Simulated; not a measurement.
Here is a calculation.

The input input.yaml:

```yaml
crystal:
  lattice:
    - [3.9, 0.0, 0.0]
    - [0.0, 3.9, 0.0]
    - [0.0, 0.0, 3.9]
  atoms:
    - { symbol: Pt, position: [0.5, 0.5, 0.0] }
    - { symbol: Pt, position: [0.5, 0.0, 0.5] }
    - { symbol: Pt, position: [0.0, 0.5, 0.5] }
    - { symbol: Ag, position: [0.0, 0.0, 0.0] }
kpoints:
  mp_grid: { grid: [7, 7, 7] }
  band_path:
    path:
      - [0.0, 0.0, 0.0]
      - [0.0, 0.5, 0.0]
      - [0.5, 0.5, 0.0]
      - [0.0, 0.0, 0.0]
      - [0.5, 0.5, 0.5]
      - [0.0, 0.5, 0.0]
    npoints: 12
scf:
  occupations: { method: fermi_dirac, width: 0.05 }
hamiltonian:
  xc: r2scan
  pseudopotentials: { kind: all_electron, lapw: { basis_error: 0.002 } }
output:
  forces: true
  stress: true
  eigenvalues: true
```

Potentials or basis: all-electron LAPW, scalar-relativistic.

Launch:

```bash
$ dft run input.yaml --threads 2 --pin off --max-ram 8192MiB --backend cpu --events-out ev --progress --plain --runs-dir out
```

(1) What does it give for the pressure?

(2) Predict the band gap along the path.

Answers

(1) 13.2 GPa.

(2) none (metal or under the smearing width).

Caveat: spin-orbit coupling is left out, which moves the levels of the heavy elements.

The r2SCAN band structure behind this (4 atoms in its input) took 58 s of wall time on 2 threads of Arm Neoverse V1, with a peak memory of 0.69 GiB. The host was shared, and the program was a development build.
